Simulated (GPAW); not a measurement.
# YbAs (Fm-3m) in GPAW: single point with PBE

Aim: the single point of YbAs with PBE.

Everything below comes from runs of GPAW 26.7.0. Logs are shortened: lines on timing, memory, paths and dates and some standing lists are left out, and cuts for length are marked. The log counts tension as positive stress, the text compression.

## Step 1: The crystal as given

Symmetry: Fm-3m, No. 225, cubic system. The conventional cell has a = 5.698 Å, b = 5.698 Å, c = 5.698 Å, α = 90.00°, β = 90.00°, γ = 90.00°. Yb (site symmetry m-3m) is surrounded by 6 As at 2.85 Å. As (site symmetry m-3m) has 6 Yb at 2.85 Å as nearest neighbours.

## Step 2: Single point, PBE, collinear spin, ferromagnetic start

Contents of run.py:

```python
from ase import Atoms
from ase.dft.bandgap import bandgap
from ase.io import write
from ase.units import GPa
from gpaw import GPAW, PW

atoms = Atoms(['Yb', 'As'],
              cell=[[0.0, 2.849, 2.849],
                    [2.849, 0.0, 2.849],
                    [2.849, 2.849, 0.0]],
              scaled_positions=[[0.0, 0.0, 0.0],
                                [0.5, 0.5, 0.5]],
              pbc=True)
atoms.set_initial_magnetic_moments([2.5, 0.0])

calc = GPAW(mode=PW(800),
            xc='PBE',
            kpts={'size': (8, 8, 8), 'gamma': True},
            occupations={'name': 'fermi-dirac', 'width': 0.05},
            nbands=29,
            convergence={'density': 1e-05, 'energy': 1e-05},
            maxiter=150,
            txt='gpaw.txt')
atoms.calc = calc
energy = atoms.get_potential_energy()
forces = atoms.get_forces()
stress = atoms.get_stress()
calc.write('gs.gpw')
write('result.traj', atoms)
print(f'Energy: {energy:.6f} eV')
print('Forces (eV/A):')
print(forces.round(4))
print('Stress (GPa):', (stress / GPa).round(3))
print('Moments:', calc.get_magnetic_moments().round(3))
print('Fermi level:', round(calc.get_fermi_level(), 4), 'eV')
print(f'Gap: {bandgap(calc)[0]:.4f} eV, direct: {bandgap(calc, direct=True)[0]:.4f} eV')
```

Potentials or basis: GPAW PAW data sets (gpaw-data 1.2.1), pw.

The run is started by

```
OMP_NUM_THREADS=1 python run.py
```

gpaw.txt:

```text
__  _  _
 | _ |_)|_||  |
 |__||  | ||/\| - 26.7.0

Input parameters:
  mode=PW(ecut=800.0),
  convergence={'density': 1e-05, 'energy': 1e-05},
  kpts=MonkhorstPack(size=(8, 8, 8), gamma=True),
  maxiter=150,
  nbands=29,
  occupations=Occupations(name='fermi-dirac', width=0.05),
  xc=XC(name='PBE')

Diagonalizing LCAO Hamiltonian
Converting LCAO to pw mode

                As

       Yb

Atoms  # Å, Bohr magnetons
|   | symbol |        x |        y |        z |    initial magnetic moments |
|---|--------|----------|----------|----------|-----------------------------|
| 0 |     Yb | 0.000000 | 0.000000 | 0.000000 | ( 0.0000,  0.0000,  2.5000) |
| 1 |     As | 2.849000 | 2.849000 | 2.849000 | ( 0.0000,  0.0000,  0.0000) |

Unit cell  # Å
| periodic |        x |        y |        z |  lengths |    angles |
|----------|----------|----------|----------|----------|-----------|
|      yes | 0.000000 | 2.849000 | 2.849000 | 4.029094 | 60.000000 |
|      yes | 2.849000 | 0.000000 | 2.849000 | 4.029094 | 60.000000 |
|      yes | 2.849000 | 2.849000 | 0.000000 | 4.029094 | 60.000000 |

Number of symmetries: 48
Symmetry operations  # r_c * U_cc + t_c -> r_c
|    | kind |            matrix            |
|----|------|------------------------------|
|  0 |  σ   |  1, 0, 0,  1, 0,-1,  1,-1, 0 |
|  1 |  C2  |  1, 0, 0,  1,-1, 0,  1, 0,-1 |
|  2 |  E   |  1, 0, 0,  0, 1, 0,  0, 0, 1 |
|  3 |  σ   |  1, 0, 0,  0, 0, 1,  0, 1, 0 |
|  4 |  C4  |  1, 0,-1,  1, 0, 0,  1,-1, 0 |
|  5 |  S6  |  1, 0,-1,  1,-1, 0,  1, 0, 0 |
|  6 |  σ   |  1, 0,-1,  0, 1,-1,  0, 0,-1 |
|  7 |  C3  |  1, 0,-1,  0, 0,-1,  0, 1,-1 |
|  8 |  S6  |  1,-1, 0,  1, 0, 0,  1, 0,-1 |
|  9 |  C4  |  1,-1, 0,  1, 0,-1,  1, 0, 0 |
| 10 |  C3  |  1,-1, 0,  0,-1, 1,  0,-1, 0 |
| 11 |  σ   |  1,-1, 0,  0,-1, 0,  0,-1, 1 |
| 12 |  σ   |  0, 1, 0,  1, 0, 0,  0, 0, 1 |
| 13 |  C4  |  0, 1, 0,  0, 1,-1, -1, 1, 0 |
| 14 |  C3  |  0, 1, 0,  0, 0, 1,  1, 0, 0 |
| 15 |  S6  |  0, 1, 0, -1, 1, 0,  0, 1,-1 |
| 16 |  C2  |  0, 1,-1,  1, 0,-1,  0, 0,-1 |
| 17 |  σ   |  0, 1,-1,  0, 1, 0, -1, 1, 0 |
| 18 |  S4  |  0, 1,-1,  0, 0,-1,  1, 0,-1 |
| 19 |  C4  |  0, 1,-1, -1, 1, 0,  0, 1, 0 |
| 20 |  C3  |  0, 0, 1,  1, 0, 0,  0, 1, 0 |
| 21 |  σ   |  0, 0, 1,  0, 1, 0,  1, 0, 0 |
| 22 |  S6  |  0, 0, 1,  0,-1, 1, -1, 0, 1 |
| 23 |  C4  |  0, 0, 1, -1, 0, 1,  0,-1, 1 |
| 24 |  S4  |  0, 0,-1,  1, 0,-1,  0, 1,-1 |
| 25 |  C3  |  0, 0,-1,  0, 1,-1,  1, 0,-1 |
| 26 |  C2  |  0, 0,-1,  0,-1, 0, -1, 0, 0 |
| 27 |  S6  |  0, 0,-1, -1, 0, 0,  0,-1, 0 |
| 28 |  S4  |  0,-1, 1,  1,-1, 0,  0,-1, 0 |
| 29 |  C4  |  0,-1, 1,  0, 0, 1, -1, 0, 1 |
| 30 |  C2  |  0,-1, 1,  0,-1, 0,  1,-1, 0 |
| 31 |  σ   |  0,-1, 1, -1, 0, 1,  0, 0, 1 |
| 32 |  C3  |  0,-1, 0,  1,-1, 0,  0,-1, 1 |
| 33 |  S6  |  0,-1, 0,  0, 0,-1, -1, 0, 0 |
| 34 |  S4  |  0,-1, 0,  0,-1, 1,  1,-1, 0 |
| 35 |  C2  |  0,-1, 0, -1, 0, 0,  0, 0,-1 |
| 36 |  C2  | -1, 1, 0,  0, 1, 0,  0, 1,-1 |
| 37 |  S6  | -1, 1, 0,  0, 1,-1,  0, 1, 0 |
| 38 |  S4  | -1, 1, 0, -1, 0, 1, -1, 0, 0 |
| 39 |  C3  | -1, 1, 0, -1, 0, 0, -1, 0, 1 |
| 40 |  S6  | -1, 0, 1,  0, 0, 1,  0,-1, 1 |
| 41 |  C2  | -1, 0, 1,  0,-1, 1,  0, 0, 1 |
| 42 |  C3  | -1, 0, 1, -1, 1, 0, -1, 0, 0 |
| 43 |  S4  | -1, 0, 1, -1, 0, 0, -1, 1, 0 |
| 44 |  C2  | -1, 0, 0,  0, 0,-1,  0,-1, 0 |
| 45 |  i   | -1, 0, 0,  0,-1, 0,  0, 0,-1 |
| 46 |  σ   | -1, 0, 0, -1, 1, 0, -1, 0, 1 |
| 47 |  C2  | -1, 0, 0, -1, 0, 1, -1, 1, 0 |

BZ-sampling:
  Number of BZ points: 512
  Number of IBZ points: 29

  Monkhorst-Pack size: [8, 8, 8]
  Monkhorst-Pack shift: [0.0625, 0.0625, 0.0625]

K-points  # in reciprocal-cell coordinates
|     |                                coordinates |     weight |
|-----|--------------------------------------------|------------|
|   0 | (  0.00000000,   0.00000000,   0.00000000) | 0.00195312 |
|   1 | (  0.12500000,   0.12500000,   0.00000000) | 0.01171875 |
|   2 | (  0.12500000,   0.12500000,   0.12500000) | 0.01562500 |
|   3 | (  0.25000000,   0.12500000,   0.12500000) | 0.02343750 |
|   4 | (  0.25000000,   0.25000000,   0.00000000) | 0.01171875 |
|   5 | (  0.25000000,   0.25000000,   0.12500000) | 0.04687500 |
|   6 | (  0.25000000,   0.25000000,   0.25000000) | 0.01562500 |
|   7 | (  0.37500000,   0.25000000,  -0.37500000) | 0.04687500 |
|   8 | (  0.37500000,   0.25000000,   0.12500000) | 0.04687500 |
|   9 | (  0.37500000,   0.25000000,   0.25000000) | 0.04687500 |
| ... |                                            |            |
|  28 | (  0.50000000,   0.50000000,   0.50000000) | 0.00781250 |

Plane wave coefficients: 2421
Cutoff: 800.0 eV

Spin-components: 2 (collinear spins)
Bands:           29
Projectors:      13
Spin-degeneracy: 1
Datatype:        complex128

Parallelization:
  kpt:    1
  domain: 1
  band:   1

Density:
  Valence electrons: 29.0
  Components: 2
  Grid points: [27 27 27]
  Charge: 0.0  # |e|

Potential:
  Grid points: [27 27 27]

species:
  Yb:
    name:    Ytterbium
    Z:       70.0
    valence: 24
    core:    46
    charge:  0.0  # [|e|]
    compensation charges:
      type: gauss
      rc: 0.35  # [Å]
      lmax: 2
    cutoffs:
      filter: 1.17  # [Å]
      core: 1.64  # [Å]
    projectors
    | kind |    occ | energy [eV] | rcut [Å] |
    |------|--------|-------------|----------|
    |   5s |  2.000 |     -54.928 |    1.164 |
    |   6s |  2.000 |      -3.920 |    1.164 |
    |   5p |  6.000 |     -27.426 |    1.164 |
    |   6p |  0.000 |      -1.107 |    1.164 |
    |   5d |  0.000 |      -0.667 |    1.164 |
    |   4f | 14.000 |      -3.009 |    1.164 |
    |    d |        |      26.544 |    1.164 |
    |    f |        |      24.202 |    1.164 |

    Using partial waves for Yb as LCAO basis

  As:
    name:    Arsenic
    Z:       33.0
    valence: 5
    core:    28
    charge:  0.0  # [|e|]
    compensation charges:
      type: gauss
      rc: 0.33  # [Å]
      lmax: 2
    cutoffs:
      filter: 1.87  # [Å]
      core: 2.96  # [Å]
    projectors
    | kind |    occ | energy [eV] | rcut [Å] |
    |------|--------|-------------|----------|
    |   4s |  2.000 |     -14.487 |    1.058 |
    |   4p |  3.000 |      -5.196 |    1.058 |
    |    s |        |      12.725 |    1.058 |
    |    p |        |      22.016 |    1.058 |
    |    d |        |       0.000 |    1.058 |

    Using partial waves for As as LCAO basis

Reference energy: -444088.246241  # eV

eigensolver:
  PPCG
  Converge bands: occupied
  niter=2

density mixing:
  MSR1-Mixer
  Pratt-step length: 0.05
  Maximum mixing coefficient: 0.75
  Old densities: 10
  SVD Regularization: 0.005
  Good broyden scale: 1.0
  Trust region scale: 1.0
  Backstep threshold: 4.0
  History deletion threshold: 6.0
  Fourier metric: weight=20.0, sigma=0.015

occupation numbers:
  Fermi-Dirac:
    width: 0.0500  # eV

poisson solver:
  ecut: 6400.0  # eV

xc functional:
  name: PBE with 2 nearest neighbor stencil

convergence criteria:
- Maximum integral of absolute [dens]ity change: 1e-05 electrons / valence electron
- Maximum [total energy] change in last 3 cyles: 1e-05 eV / valence electron
- Maximum integral of absolute [eigenst]ate change: 4e-08 eV^2 / valence electron
maximum number of iterations: 150

SCF iterations
|iter     | |      energy | eigst |  dens |  magmom |
|---------|-|-------------|-------|-------|---------|
|iter:   1| |  -47.203745 | +0.45 |       |  +2.0877|
|iter:   2| |  -37.565265 | -1.60 | -0.61 |  +2.0019|
|iter:   3| |  -17.909329 | +0.16 | -0.66 |  +0.8796|
|iter:   4| |  -13.470484 | +0.01 | -0.45 |  +1.3250|
|iter:   5| |   -8.876322 | -1.21 | -0.91 |  +1.0489|
|iter:   6| |   -8.036930 | -1.62 | -1.10 |  +0.8254|
|iter:   7| |   -9.832572 | -1.30 | -1.50 |  +0.8423|
|iter:   8| |  -10.133346 | -0.82 | -1.09 |  +0.4897|
|iter:   9| |   -8.613819 | -1.05 | -0.92 |  +0.7262|
|iter:  10| |   -8.175543 | -1.58 | -1.22 |  +0.3225|
|iter:  11| |   -8.477861 | -1.79 | -1.51 |  +0.4790|
|iter:  12| |   -8.078883 | -1.95 | -1.31 |  +0.2984|
|iter:  13| |   -8.068554 | -3.18 | -1.96 |  +0.2003|
|iter:  14| |   -8.066796 | -4.72 | -2.23 |  +0.1946|
|iter:  15| |   -8.065793 | -4.09 | -2.47 |  +0.1281|
|iter:  16| |   -8.065953 | -5.15 | -2.51 |  +0.0688|
|iter:  17| |   -8.066689 | -4.99 | -2.75 |  +0.0327|
|iter:  18| |   -8.066473 | -5.94 | -3.07 |  +0.0343|
|iter:  19| |   -8.066429c| -6.60 | -3.57 |  +0.0239|
|iter:  20| |   -8.066530c| -6.50 | -3.70 |  +0.0129|
|iter:  21| |   -8.066460c| -6.99 | -3.68 |  +0.0087|
|iter:  22| |   -8.066464c| -7.39 | -4.26 |  +0.0023|
|iter:  23| |   -8.066469c| -8.36c| -4.64 |  +0.0002|
|iter:  24| |   -8.066470c| -8.36c| -5.27c|  -0.0000|

Converged in 24 steps
Energy contributions relative to reference atoms: (reference = -444088.246241)

Energy contributions:
  Kinetic:         -44.699308
  Coulomb:          41.279460
  Zero:              0.672481
  External:          0.000000
  Xc:               -5.303868
  Entropy:          -0.030470
  Spinorbit:         0.000000
  ----------------------------
  Free energy:      -8.081705
  Extrapolated:     -8.066470

dipole moment: (-26.432696, -26.432696, -26.432696)  # |e|*Ang

Total magnetic moment: (0.000000, 0.000000, -0.000011)

Local magnetic moments
|        x |        y |         z |
|----------|----------|-----------|
| 0.000000 | 0.000000 | -0.000029 |  # Yb   0
| 0.000000 | 0.000000 | -0.000006 |  # As   1

Fermi level: 7.254
Eigenvalues  # (at kpt = [0.000, 0.000, 0.000])
| band index |      eig [eV] | occ [0-1] |      eig [eV] | occ [0-1] |
|------------|---------------|-----------|---------------|-----------|
|          0 |       -43.625 |     1.000 |       -43.626 |     1.000 |
|        ... |               |           |               |           |
|          4 |        -3.518 |     1.000 |        -3.518 |     1.000 |
|          5 |         6.555 |     1.000 |         6.555 |     1.000 |
|          6 |         6.555 |     1.000 |         6.555 |     1.000 |
|          7 |         6.555 |     1.000 |         6.555 |     1.000 |
|          8 |         6.880 |     0.999 |         6.880 |     0.999 |
|          9 |         6.939 |     0.998 |         6.939 |     0.998 |
[... 8 lines left out ...]
|         18 |        11.272 |     0.000 |        11.272 |     0.000 |
|         19 |        11.272 |     0.000 |        11.272 |     0.000 |
|        ... |               |           |               |           |
|         28 |        27.869 |     0.000 |        27.869 |     0.000 |

No gap
No difference between direct/indirect transitions

Forces  # eV/Ang
|        x |       y |       z |
|----------|---------|---------|
| -0.00000 | 0.00000 | 0.00000 |  # Yb   0
|  0.00000 | 0.00000 | 0.00000 |  # As   1

Stress tensor  # eV/Ang^3
|         x |         y |         z |
|-----------|-----------|-----------|
| -0.027668 |  0.000000 |  0.000000 |
|  0.000000 | -0.027668 |  0.000000 |
|  0.000000 |  0.000000 | -0.027668 |

# Writing to gs.gpw (mode='')
```

Wall time 3 min (1 thread of Arm Neoverse V2, shared host); peak memory 0.27 GiB.

Results:

| Property | Result |
| --- | --- |
| Free energy | -8.0817 eV |
| Pressure | 4.4 GPa |
| Band gap on the k mesh | none (metal or under the smearing width) |
| Net moment | 0.00 μB per cell |

Caveat: one-centre terms of the f shell are cut off; spin-orbit coupling is left out, which moves the levels of the heavy elements; without U or exact exchange the f levels are misplaced, which can close gaps and shift moments and volumes.
